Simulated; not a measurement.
Level of theory: DFT PBE, scalar-relativistic, plane waves, PAW. All cells share a 420 eV cutoff and Γ-centred k meshes spaced at most about 0.3 Å⁻¹ (2π included). No spin polarisation.

Each guess is relaxed in cell and atoms at zero pressure, on a coarse mesh first where it starts far from rest and then on a converged one. The steps can't lower the symmetry of the start, but it can rise. Energies are static (0 K, no zero-point motion).

Two unrelaxed guesses for NaH:

Guess 1.

```yaml
crystal:
  lattice:
    - [1.94766, 1.12448, 6.34177]
    - [-1.94766, 1.12448, 6.34177]
    - [0.00000, -2.24896, 6.34177]
  atoms:
    - { symbol: Na, position: [0.73626, 0.73626, 0.73626] }
    - { symbol: Na, position: [0.60558, 0.60558, 0.60558] }
    - { symbol: H, position: [0.00000, 0.00000, 0.00000] }
    - { symbol: H, position: [0.47252, 0.47252, 0.47252] }
```

Guess 2.

```yaml
crystal:
  lattice:
    - [2.82734, 0.00000, 0.00000]
    - [-1.41367, 2.44855, 0.00000]
    - [0.00000, 0.00000, 10.83520]
  atoms:
    - { symbol: Na, position: [0.66667, 0.33333, 0.87715] }
    - { symbol: Na, position: [0.33333, 0.66667, 0.12285] }
    - { symbol: Na, position: [0.33333, 0.66667, 0.37715] }
    - { symbol: Na, position: [0.66667, 0.33333, 0.62285] }
    - { symbol: H, position: [0.00000, 0.00000, 0.00000] }
    - { symbol: H, position: [0.00000, 0.00000, 0.50000] }
    - { symbol: H, position: [0.66667, 0.33333, 0.25000] }
    - { symbol: H, position: [0.33333, 0.66667, 0.75000] }
```

Problem. Do they relax into the same structure? If not, which is lower?

Solution. No. Guess 2 ends lower, by 51 meV/atom. Guess 1: R3m at 20.8 Å³/atom → R3m at 16.4 Å³/atom; Guess 2: P6_3/mmc at 9.4 Å³/atom → P6_3/mmc at 14.2 Å³/atom. Counting H atoms around Na (those within 1.25 times the shortest such distance or 1.15 times the sum of covalent radii; a plus sign parts nearer from farther groups; a slash parts the counts of unlike sites), the end of guess 1 has Na 4/3+3 and the end of guess 2 has Na 6. End of guess 1. Conventional cell: a = 3.526 Å, c = 18.317 Å. Around Na on its first site lie 3 H at 2.25 Å and 3 H at 2.80 Å; Na on its second site has 1 H at 2.15 Å and 3 H at 2.31 Å; H on its first site is surrounded by 3 Na at 2.31 Å and 3 Na at 2.80 Å; 1 more site not described. End of guess 2. Conventional cell: a = 3.377 Å, c = 11.490 Å. Around Na lie 6 H at 2.40–2.44 Å; H on a site of symmetry -3m is surrounded by 6 Na at 2.40 Å; H on a site of symmetry -6m2 is surrounded by 6 Na at 2.44 Å.

Shaken at random and relaxed again, the end of guess 1 falls into a cell with space group P6_3/mmc (No. 194), 49 meV/atom lower, so it is a saddle point or a shallow minimum. Shaken at random and relaxed again, the end of guess 2 came back. Neither end is the lowest form computed: that has the rock salt type, space group Fm-3m (No. 225), is reached from a cell as deposited in COD and lies 23 meV/atom below the better end. With hydrogen, zero-point motion can shift such differences by 10 meV/atom or more. Some candidate types were left out of the draw beforehand, so a known form may be missing.
